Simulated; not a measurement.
ScS:

```
CELL_PARAMETERS angstrom
0.00000 2.58300 2.58300
2.58300 0.00000 2.58300
2.58300 2.58300 0.00000
ATOMIC_POSITIONS crystal
Sc 0.50000 0.50000 0.50000
S 0.00000 0.00000 0.00000
```

* Program: an electronic-structure code
* Task: relaxation of cell and atoms
* Functional: PBE
* Potentials or basis: built-in PAW
* Cutoff: 420 eV (not typed: the program's choice for these potentials)
* k mesh: 9 × 9 × 9
* Occupations: fermi-dirac, width 0.05 eV
* Spin: no spin polarisation

At the start: volume 17.23 Å³/atom.

Q: Where does the relaxation end?

A: It ends after 4 steps and the volume is 17.75 Å³/atom (+3.0 %); space group Fm-3m (No. 225, to 0.05 Å).

Step by step:
```csv
step,energy change (eV),largest force (eV/Å),volume (Å³)
1,0.0000,0.0000,34.47
2,-0.0096,0.0000,35.57
3,-0.0096,0.0000,35.50
4,-0.0098,0.0000,35.50
```

Final structure:
```cif
data_structure
_symmetry_space_group_name_H-M 'P 1'
_symmetry_Int_Tables_number 1
_cell_length_a 3.6890
_cell_length_b 3.6890
_cell_length_c 3.6890
_cell_angle_alpha 60.000
_cell_angle_beta 60.000
_cell_angle_gamma 60.000
_cell_volume 35.50
loop_
_atom_site_label
_atom_site_type_symbol
_atom_site_fract_x
_atom_site_fract_y
_atom_site_fract_z
_atom_site_occupancy
Sc1 Sc 0.50000 0.50000 0.50000 1
S1 S 0.00000 0.00000 0.00000 1
```

Caveat: the plane-wave basis is chosen anew once the cell has moved, so the energies of steps on either side of that aren't comparable.

The PBE cell relaxation behind this (2 atoms in its input) took 2 s of wall time on 2 threads of Arm Neoverse V2, with a peak memory of 0.31 GiB. The command was `dft run input.yaml --threads 2 --pin off --max-ram 5632MiB --backend cpu --events-out ev --progress --plain --runs-dir out`. The host was shared, and the program was a development build.
